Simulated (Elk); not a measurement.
PtS2: equation of state with PBE

Crystal: PtS2.

```
Pt S
1.0
     3.54320    0.00000    0.00000
    -1.77160    3.06850    0.00000
     0.00000    0.00000    5.03880
Pt S
1 2
Direct
  0.00000 0.00000 0.00000
  0.66667 0.33333 0.77300
  0.33333 0.66667 0.22700
```

```
Program                                   : Elk 11.2.3 (patched build)
Task                                      : equation of state
Functional                                : PBE
Potentials or basis                       : APW+lo converged
rgkmax                                    : 10
k mesh                                    : 9 × 9 × 5
Occupations                               : fermi-dirac, width 0.05 eV
Spin                                      : no spin polarisation
Local orbitals added to the species files : ["S d"]
Muffin-tin radii                          : S 1.82, Pt 2.32 bohr
gmaxvr                                    : 20
lmaxapw                                   : 10
lmaxo                                     : 8
nrmtscf                                   : 1.5
nxlo                                      : 2
lorbcnd                                   : yes
nempty                                    : 8
epspot                                    : 1e-06
epsengy                                   : 1e-05
maxscl                                    : 120
tforce                                    : yes
```

```json
{"Equilibrium volume": "19.75 Å³/atom (rough: see the caveat)", "Bulk modulus at fixed shape and positions": "124 GPa (rough)"}
```

Energy against volume, from the lowest point:
| volume (Å³/atom) | energy (meV/atom) |
| --- | --- |
| 17.165 | 167.81 |
| 17.531 | 117.90 |
| 17.896 | 78.05 |
| 18.261 | 47.21 |
| 18.626 | 24.46 |
| 18.992 | 8.97 |
| 19.357 | 0.00 |

All runs of the series together: 14 min on 4 threads of Intel(R) Xeon(R) Platinum 8488C (Sapphire Rapids), with other jobs on the host.

Caveat: the minimum lies near or beyond the end of the volumes run; the cell was scaled at fixed shape and fractional positions, which overstates the stiffness of a crystal with free parameters, most of all of layers and chains. Spin-orbit coupling is left out, which matters for the levels of Pt.
